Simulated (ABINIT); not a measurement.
# SiO2 (Ama2) in ABINIT: convergence with pawecutdg

Aim: find how far pawecutdg must go before the results for SiO2 settle, at BLYP. This setting moves, with any that are tied to it; all else stays.

Program: ABINIT 10.8.3 (patched build). These are calculated values, not measurements. Logs are shortened: lines on timing, memory, paths and dates and some standing lists are left out, and cuts for length are marked. The log counts tension as positive stress, the text compression.

## (1) Starting point

It takes space group Ama2 (No. 40, orthorhombic). The conventional cell has a = 8.277 Å, b = 8.809 Å, c = 4.962 Å, α = 90.00°, β = 90.00°, γ = 90.00°. Si (site symmetry 1) has 4 O at 1.61 Å as nearest neighbours. O (site symmetry 1) has 2 Si at 1.61 Å as nearest neighbours. O (site symmetry 2) has 2 Si at 1.61 Å as nearest neighbours. Around O (site symmetry m) lie 2 Si at 1.61 Å.

The cell comes from a database or a generator and needn't be the stable form of this composition.

## (2) With pawecutdg 23.7

run.abi

```
pp_dirpath "./"
pseudos "Si.GGA_PBE-JTH.xml, O.GGA_PBE-JTH.xml"

acell 3*1.0
rprim
    15.6413765738     0.0000000000     0.0000000000
     0.0000000000     8.3229925236     4.6884396209
     0.0000000000    -8.3229925236     4.6884396209
ntypat 2
znucl 14 8
natom 12
typat 1 1 1 1 2 2 2 2 2 2 2 2
xred
     0.0626709400     0.6597634300     0.3313265200
     0.5626709400     0.3313265200     0.6597634300
     0.4373290600     0.6597634300     0.3313265200
     0.9373290600     0.3313265200     0.6597634300
     0.9566802700     0.9680721200     0.5346744700
     0.5000000000     0.3965832200     0.3965832200
     0.0433197300     0.5346744700     0.9680721200
     0.7500000000     0.4263874800     0.7387680100
     0.4566802700     0.5346744700     0.9680721200
     0.2500000000     0.7387680100     0.4263874800
     0.5433197300     0.9680721200     0.5346744700
     0.0000000000     0.3965832200     0.3965832200
chkprim 0
chksymtnons 0
tolsym 1.0e-6

ecut 23.0
pawecutdg 23.7
pawxcdev 0
pawovlp 30

kptopt 1
ngkpt 3 4 4
nshiftk 1
shiftk 0.0 0.0 0.0

ixc -106131

nband 40
occopt 6
tsmear 0.1 eV

nstep 100
tolvrs 1.0e-9

iomode 3
prtwf 0
prtden 0
prteig 0
prtebands 0
prtvol 2
```

Potentials or basis: JTH PAW PBE v2.0.

Started as:

```bash
mpirun --bind-to none -np 4 abinit run.abi > log 2>&1
```

Run time: 80 s. Hardware: 4 MPI ranks of Arm Neoverse V2, shared host; peak memory 0.6 GiB.

Results (log left out):

```yaml
Free_energy: -3966.7708 eV
Pressure: 4.6 GPa
Largest_force: 0.237 eV/Å
Band_gap_on_the_k_mesh: 5.79 eV, direct
```

## (3) With pawecutdg 27.6

Edit run.abi of step 2 so:

```diff
@@ -30,3 +30,3 @@
 ecut 23.0
-pawecutdg 23.7
+pawecutdg 27.6
 pawxcdev 0
```

Potentials or basis: JTH PAW PBE v2.0.

Started as:

```bash
mpirun --bind-to none -np 4 abinit run.abi > log 2>&1
```

Wall time 99 s (4 MPI ranks of Arm Neoverse V2, shared host); peak memory 0.6 GiB.

The run converged. Its results:

* Free energy: -3966.7711 eV
* Pressure: 4.7 GPa
* Largest force: 0.217 eV/Å
* Band gap on the k mesh: 5.79 eV, direct

## (4) With pawecutdg 34.5

Edit run.abi of step 3 so:

```diff
@@ -30,3 +30,3 @@
 ecut 23.0
-pawecutdg 27.6
+pawecutdg 34.5
 pawxcdev 0
```

Started as:

```bash
mpirun --bind-to none -np 4 abinit run.abi > log 2>&1
```

Wall time 1.7 min (4 MPI ranks of Arm Neoverse V2, shared host); peak memory 0.72 GiB.

It converged, with:

| Item | Value |
| --- | --- |
| Free energy | -3966.7689 eV |
| Pressure | 4.6 GPa |
| Largest force | 0.212 eV/Å |
| Band gap on the k mesh | 5.79 eV, direct |

## (5) With pawecutdg 41.4

Edit run.abi of step 4 so:

```diff
@@ -30,3 +30,3 @@
 ecut 23.0
-pawecutdg 34.5
+pawecutdg 41.4
 pawxcdev 0
```

Started as:

```bash
mpirun --bind-to none -np 4 abinit run.abi > log 2>&1
```

It took 1.8 min on 4 MPI ranks of Arm Neoverse V2, shared host; peak memory 0.8 GiB.

It converged, with:

```yaml
Free_energy: -3966.7629 eV
Pressure: 4.7 GPa
Largest_force: 0.213 eV/Å
Band_gap_on_the_k_mesh: 5.79 eV, direct
```

## (6) With pawecutdg 50.6

Edit run.abi of step 5 so:

```diff
@@ -30,3 +30,3 @@
 ecut 23.0
-pawecutdg 41.4
+pawecutdg 50.6
 pawxcdev 0
```

Potentials or basis: JTH PAW PBE v2.0.

Started as:

```bash
mpirun --bind-to none -np 4 abinit run.abi > log 2>&1
```

Run time: 1.8 min. Hardware: 4 MPI ranks of Arm Neoverse V2, shared host; peak memory 0.88 GiB.

It converged, with:

```
Free energy            : -3966.7640 eV
Pressure               : 4.7 GPa
Largest force          : 0.210 eV/Å
Band gap on the k mesh : 5.79 eV, direct
```

## (7) With pawecutdg 62.1

Edit run.abi of step 6 so:

```diff
@@ -30,3 +30,3 @@
 ecut 23.0
-pawecutdg 50.6
+pawecutdg 62.1
 pawxcdev 0
```

Started as:

```bash
mpirun --bind-to none -np 4 abinit run.abi > log 2>&1
```

Run time: 1.9 min. Hardware: 4 MPI ranks of Arm Neoverse V2, shared host; peak memory 1 GiB.

The run converged. Its results:

```yaml
Free_energy: -3966.7638 eV
Pressure: 4.7 GPa
Largest_force: 0.212 eV/Å
Band_gap_on_the_k_mesh: 5.79 eV, direct
```

## (8) With pawecutdg 75.9

Edit run.abi of step 7 so:

```diff
@@ -30,3 +30,3 @@
 ecut 23.0
-pawecutdg 62.1
+pawecutdg 75.9
 pawxcdev 0
```

Potentials or basis: JTH PAW PBE v2.0.

Started as:

```bash
mpirun --bind-to none -np 4 abinit run.abi > log 2>&1
```

run.abo:

```text
.Version 10.8.3 of ABINIT
 Symmetries : space group Am a 2 (# 40); Bravais oC (1-face-center ortho.)
================================================================================
 Values of the parameters that define the memory need of the present run
     intxc =       0    ionmov =       0      iscf =      17    lmnmax =       8
     lnmax =       4     mgfft =      72  mpssoang =       2    mqgrid =    6135
     natom =      12  nloc_mem =       2    nspden =       1   nspinor =       1
    nsppol =       1      nsym =       4    n1xccc =       1    ntypat =       2
    occopt =       6   xclevel =       2
       mpw =        6440          nfft =      145800          nkpt =          14
Pmy_natom=         3
 PAW method is used; the additional fine FFT grid is defined by:
   mgfftf=       125    nfftf =    800000
================================================================================
================================================================================

--------------------------------------------------------------------------------
------------- Echo of variables that govern the present computation ------------
--------------------------------------------------------------------------------
 -outvars: echo values of preprocessed input variables --------
            acell      1.0000000000E+00  1.0000000000E+00  1.0000000000E+00 Bohr
              amu      2.80855000E+01  1.59994000E+01
          chkprim           0
      chksymtnons           0
             ecut      2.30000000E+01 Hartree
              ixc     -106131
         kptrlatt        3    0    0      0    4    0      0    0    4
          kptrlen      3.75075170E+01
            natom          12
            nband          40
            ngfft          72      45      45
          ngfftdg         125      80      80
             nkpt          14
            nstep         100
             nsym           4
           ntypat           2
           occopt           6
        pawecutdg      7.59000000E+01 Hartree
          pawovlp      3.0000000000E+01
         pawxcdev           0
           prtden           0
        prtebands           0
           prteig           0
           prtvol           2
            prtwf           0
            rprim      1.5641376574E+01  0.0000000000E+00  0.0000000000E+00
                       0.0000000000E+00  8.3229925236E+00  4.6884396209E+00
                       0.0000000000E+00 -8.3229925236E+00  4.6884396209E+00
          spgroup          40
           tolsym      1.00000000E-06
           tolvrs      1.00000000E-09
           tsmear      3.67493222E-03 Hartree
            typat      1  1  1  1  2  2  2  2  2  2  2  2
           useylm           1
           xangst      5.1873113217E-01  1.4465471525E+00  2.4589094291E+00
                       4.6572611444E+00 -1.4465471525E+00  2.4589094291E+00
                       3.6197988800E+00  1.4465471525E+00  2.4589094291E+00
                       7.7583288922E+00 -1.4465471525E+00  2.4589094291E+00
[... 539 lines left out ...]
xc                  : -3.35207493872013E+01
Ewald energy        : -7.57663603102430E+01
psp_core            :  2.91839524590301E+00
local_psp           : -1.89790870673877E+02
PAW spherical_terms :  1.56987882332579E+01
internal            : -1.45775865548825E+02
'-kT*entropy'       : -2.87362606785454E-17
total_energy        : -1.45775865548825E+02
total_energy_eV     : -3.96676338279127E+03
...

--- !EnergyTermsDC
iteration_state     : {dtset: 1, }
comment             : '"Double-counting" decomposition of free energy'
band_energy         : -1.62814190792764E+01
Ewald energy        : -7.57663603102430E+01
psp_core            :  2.91839524590301E+00
xc_dc               : -6.10540312036407E+01
PAW spherical_terms :  4.40755682695892E+00
internal            : -1.45775858520298E+02
'-kT*entropy'       : -2.87362606785454E-17
total_energy_dc     : -1.45775858520298E+02
total_energy_dc_eV  : -3.96676319153531E+03
...

--- !EnergyTermsWithPAWCore
iteration_state     : {dtset: 1, }
comment             : 'Components of total free energy, including PAW core contributions'
Total energy        : -1.76398817608498E+03
Total energy DC     : -1.76398816905646E+03
Total energy (eV)   : -4.80005635927920E+04
Total energy DC (eV): -4.80005634015361E+04
...

 Cartesian components of stress tensor (hartree/bohr^3)
  sigma(1 1)= -1.57384856E-04  sigma(3 2)=  0.00000000E+00
  sigma(2 2)= -1.55638692E-04  sigma(3 1)=  0.00000000E+00
  sigma(3 3)= -1.61170195E-04  sigma(2 1)=  0.00000000E+00

-Cartesian components of stress tensor (GPa)         [Pressure=  4.6504E+00 GPa]
- sigma(1 1)= -4.63042233E+00  sigma(3 2)=  0.00000000E+00
- sigma(2 2)= -4.57904841E+00  sigma(3 1)=  0.00000000E+00
- sigma(3 3)= -4.74179084E+00  sigma(2 1)=  0.00000000E+00

== END DATASET(S) ==============================================================
================================================================================

 -outvars: echo values of variables after computation  --------
            acell      1.0000000000E+00  1.0000000000E+00  1.0000000000E+00 Bohr
           etotal     -1.4577585852E+02
            fcart      1.6484634818E-04  2.0829807136E-04  7.3048155849E-05
                       1.6484634818E-04 -2.0829807136E-04  7.3048155849E-05
                      -1.6484634818E-04  2.0829807136E-04  7.3048155849E-05
                      -1.6484634818E-04 -2.0829807136E-04  7.3048155849E-05
                      -2.8213375902E-03 -2.6770565848E-03  1.7680322212E-04
                       7.2280144832E-20 -5.7360312965E-20 -4.1241745065E-03
                       2.8213375902E-03  2.6770565848E-03  1.7680322212E-04
                       7.2280144832E-20  2.7741842896E-04  3.6244717506E-03
                      -2.8213375902E-03  2.6770565848E-03  1.7680322212E-04
                       7.2280144832E-20 -2.7741842896E-04  3.6244717506E-03
                       2.8213375902E-03 -2.6770565848E-03  1.7680322212E-04
                       7.2280144832E-20 -5.7360312965E-20 -4.1241745065E-03
            rprim      1.5641376574E+01  0.0000000000E+00  0.0000000000E+00
                       0.0000000000E+00  8.3229925236E+00  4.6884396209E+00
                       0.0000000000E+00 -8.3229925236E+00  4.6884396209E+00
           strten     -1.5738485620E-04 -1.5563869213E-04 -1.6117019480E-04
                       0.0000000000E+00  0.0000000000E+00  0.0000000000E+00
           xangst      5.1873113217E-01  1.4465471525E+00  2.4589094291E+00
                       4.6572611444E+00 -1.4465471525E+00  2.4589094291E+00
                       3.6197988800E+00  1.4465471525E+00  2.4589094291E+00
                       7.7583288922E+00 -1.4465471525E+00  2.4589094291E+00
                       7.9185000189E+00  1.9088297247E+00  3.7283374327E+00
                       4.1385300122E+00  1.5002124855E-18  1.9678581527E+00
                       3.5856000545E-01 -1.9088297247E+00  3.7283374327E+00
                       6.2077950183E+00 -1.3758294284E+00  2.8907687145E+00
                       3.7799700067E+00 -1.9088297247E+00  3.7283374327E+00
                       2.0692650061E+00  1.3758294284E+00  2.8907687145E+00
                       4.4970900176E+00  1.9088297247E+00  3.7283374327E+00
                       0.0000000000E+00  1.5002124855E-18  1.9678581527E+00
             xred      6.2670940000E-02  6.5976343000E-01  3.3132652000E-01
                       5.6267094000E-01  3.3132652000E-01  6.5976343000E-01
                       4.3732906000E-01  6.5976343000E-01  3.3132652000E-01
                       9.3732906000E-01  3.3132652000E-01  6.5976343000E-01
                       9.5668027000E-01  9.6807212000E-01  5.3467447000E-01
                       5.0000000000E-01  3.9658322000E-01  3.9658322000E-01
                       4.3319730000E-02  5.3467447000E-01  9.6807212000E-01
                       7.5000000000E-01  4.2638748000E-01  7.3876801000E-01
                       4.5668027000E-01  5.3467447000E-01  9.6807212000E-01
                       2.5000000000E-01  7.3876801000E-01  4.2638748000E-01
                       5.4331973000E-01  9.6807212000E-01  5.3467447000E-01
                       0.0000000000E+00  3.9658322000E-01  3.9658322000E-01
 Calculation completed.
```

It took 2.1 min on 4 MPI ranks of Arm Neoverse V2, shared host; peak memory 1.2 GiB.

What came out:

```yaml
Free_energy: -3966.7632 eV
Pressure: 4.7 GPa
Largest_force: 0.212 eV/Å
Band_gap_on_the_k_mesh: 5.79 eV, direct
```

## (9) Summary

```
pawecutdg  energy less the tightest run (meV/atom)  pressure (GPa)  largest force (eV/Å)  gap on the mesh (eV)  SCF cycles  CPU time (s)
     23.7                                    -0.63            4.64                 0.237                 5.789          19           320
     27.6                                    -0.66            4.71                 0.217                 5.790          24           400
     34.5                                    -0.48            4.63                 0.212                 5.791          25           410
     41.4                                     0.02            4.66                 0.213                 5.794          26           430
     50.6                                    -0.07            4.67                 0.210                 5.794          26           440
     62.1                                    -0.05            4.66                 0.212                 5.794          26           450
     75.9                                     0.00            4.65                 0.212                 5.794          29           500
```

Against the tightest run, the energy stays within 1 meV/atom from 23.7 on; the pressure stays within 0.1 GPa from 23.7 on; the largest force stays within 0.005 eV/Å from 34.5 on; the gap on the mesh stays within 0.01 eV from 23.7 on. The tightest run that finished is the yardstick and may itself not be fully converged.

Caveats: the PAW data sets were made with another functional, which shifts forces and pressure a little; an odd mesh through Γ misses points on the zone boundary, where band edges often lie; the atomic spheres overlap.
